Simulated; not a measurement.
Geometry optimisation: input, command and trajectory.

```yaml
crystal:
  lattice:
    - [2.985, 0.0, 0.0]
    - [0.0, 2.985, 0.0]
    - [0.0, 0.0, 3.14]
  atoms:
    - { symbol: Ni, position: [0.5, 0.5, 0.5] }
    - { symbol: Hg, position: [0.0, 0.0, 0.0] }
basis:
  ecutwfc: 420
kpoints:
  mp_grid: { grid: [6, 6, 6] }
hamiltonian:
  xc: pbe
scf:
  occupations: { method: gaussian, width: 0.1 }
  lower_state_search: "off"
output:
  forces: true
  stress: true
  eigenvalues: true
relax:
  adjacent_minimum: "off"
  f_tol: 0.04
  max_steps: 70
  cell: { stress_tol: 0.4 }
```

```bash
dft run input.yaml --threads 1 --pin off --max-ram 2560MiB --backend cpu --events-out ev --progress --plain --runs-dir out
```

Theory: DFT PBE, scalar-relativistic, plane waves, PAW.

Of 7 frames 6 are shown, positions in Å and forces in eV/Å; the SCF threshold varies from step to step. Steps run on the plane waves of an earlier cell, with a Pulay correction in the pressure. The basis is chosen afresh for the last frame, the zero of the energies, and at times for earlier ones too; energy and pressure step there, also at an unchanged geometry.

```xyz
2
Lattice="2.9850 0.0000 0.0000 0.0000 2.9850 0.0000 0.0000 0.0000 3.1400" Properties=species:S:1:pos:R:3:forces:R:3 pbc="T T T" step=1 free_energy_over_end_meV_per_atom=84.10 pressure_GPa=18.11
Ni    1.4925    1.4925    1.5700    0.0000    0.0000    0.0000
Hg    0.0000    0.0000    0.0000    0.0000    0.0000    0.0000
2
Lattice="3.1333 0.0000 0.0000 0.0000 3.1333 0.0000 0.0000 0.0000 3.2362" Properties=species:S:1:pos:R:3:forces:R:3 pbc="T T T" step=2 free_energy_over_end_meV_per_atom=3.74 pressure_GPa=-2.08
Ni    1.5667    1.5667    1.6181    0.0000    0.0000    0.0000
Hg    0.0000    0.0000    0.0000    0.0000    0.0000    0.0000
2
Lattice="3.1295 0.0000 0.0000 0.0000 3.1295 0.0000 0.0000 0.0000 3.1999" Properties=species:S:1:pos:R:3:forces:R:3 pbc="T T T" step=3 free_energy_over_end_meV_per_atom=1.35 pressure_GPa=-0.49
Ni    1.5647    1.5647    1.6000    0.0000    0.0000    0.0000
Hg    0.0000    0.0000    0.0000    0.0000    0.0000    0.0000
2
Lattice="3.1417 0.0000 0.0000 0.0000 3.1417 0.0000 0.0000 0.0000 3.1525" Properties=species:S:1:pos:R:3:forces:R:3 pbc="T T T" step=4 free_energy_over_end_meV_per_atom=0.67 pressure_GPa=0.36
Ni    1.5708    1.5708    1.5762    0.0000    0.0000    0.0000
Hg    0.0000    0.0000    0.0000    0.0000    0.0000    0.0000
2
Lattice="3.1417 0.0000 0.0000 0.0000 3.1417 0.0000 0.0000 0.0000 3.1525" Properties=species:S:1:pos:R:3:forces:R:3 pbc="T T T" step=5 free_energy_over_end_meV_per_atom=0.06 pressure_GPa=0.38
Ni    1.5708    1.5708    1.5762    0.0000    0.0000    0.0000
Hg    0.0000    0.0000    0.0000    0.0000    0.0000    0.0000
2
Lattice="3.1461 0.0000 0.0000 0.0000 3.1461 0.0000 0.0000 0.0000 3.1502" Properties=species:S:1:pos:R:3:forces:R:3 pbc="T T T" step=7 free_energy_over_end_meV_per_atom=0.00 pressure_GPa=0.12
Ni    1.5730    1.5730    1.5751    0.0000    0.0000    0.0000
Hg    0.0000    0.0000    0.0000    0.0000    0.0000    0.0000
```

It took 12 s on 1 thread of Arm Neoverse V2 (shared host), peak memory 0.32 GiB.

The k mesh is coarse. Spin–orbit coupling is left out, which can shift energies with elements as heavy as these. Spin polarisation was left out, and a magnetic state may lie lower.